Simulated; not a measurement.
CaNi2:

```
Ni Ca
1.0
     0.00000    3.56266    3.56266
     3.56266    0.00000    3.56266
     3.56266    3.56266    0.00000
Ni Ca
4 2
Direct
  0.12500 0.12500 0.62500
  0.12500 0.62500 0.12500
  0.62500 0.12500 0.12500
  0.12500 0.12500 0.12500
  0.75000 0.75000 0.75000
  0.50000 0.50000 0.50000
```

The cell is a database's computed one.

| Item | Value |
| --- | --- |
| Program | unnamed code |
| Task | relaxation of cell and atoms |
| Functional | PBEsol |
| Dispersion | D3(BJ) |
| Potentials or basis | built-in PAW |
| Cutoff | 420 eV (not typed: the program's choice for these potentials) |
| k mesh | 7 × 7 × 7 |
| Occupations | fermi-dirac, width 0.05 eV |
| Spin | collinear spin, ferromagnetic start |
| Starting moments | [1.0, 1.0, 1.0, 1.0, 0.0, 0.0] μB |

At the start: volume 15.07 Å³/atom.

**Question.** Where does the relaxation end?

**Answer.** It ends after 5 steps and the volume is 14.07 Å³/atom (-6.7 %); space group Fd-3m (No. 227, to 0.05 Å); moment 0.00 μB per cell.

Step by step:
```
step  energy change (eV)  largest force (eV/Å)  volume (Å³)
   1              0.0000                0.0000        90.44
   2             -0.1357                0.0000        85.22
   3             -0.1385                0.0000        84.32
   4             -0.1385                0.0000        84.42
   5             -0.1375                0.0000        84.42
```

Final structure:
```xyz
6
Lattice="0.0000 3.4819 3.4819 3.4819 0.0000 3.4819 3.4819 3.4819 0.0000" Properties=species:S:1:pos:R:3 pbc="T T T"
Ni    2.6114    2.6114    0.8705
Ni    2.6114    0.8705    2.6114
Ni    0.8705    2.6114    2.6114
Ni    0.8705    0.8705    0.8705
Ca    5.2228    5.2228    5.2228
Ca    3.4819    3.4819    3.4819
```

Caveat: the plane-wave basis is chosen anew once the cell has moved, so the energies of steps on either side of that aren't comparable; pairwise dispersion overbinds metals, which lowers pressure and volume; the PAW data sets come from PBE, with cores solved anew for the run's functional, which leaves a small shift of forces and pressure; the starting moments weren't kept.

The PBEsol+D3(BJ) cell relaxation behind this (6 atoms in its input) took 92 s (wall time) on 2 threads of Intel Xeon at 2.5 GHz (Skylake/Cascade Lake), with a peak memory of 0.55 GiB. Launch command: `dft run input.yaml --threads 2 --pin off --max-ram 5632MiB --backend cpu --events-out ev --progress --plain --runs-dir out`. The host was shared, and the program was a development build.
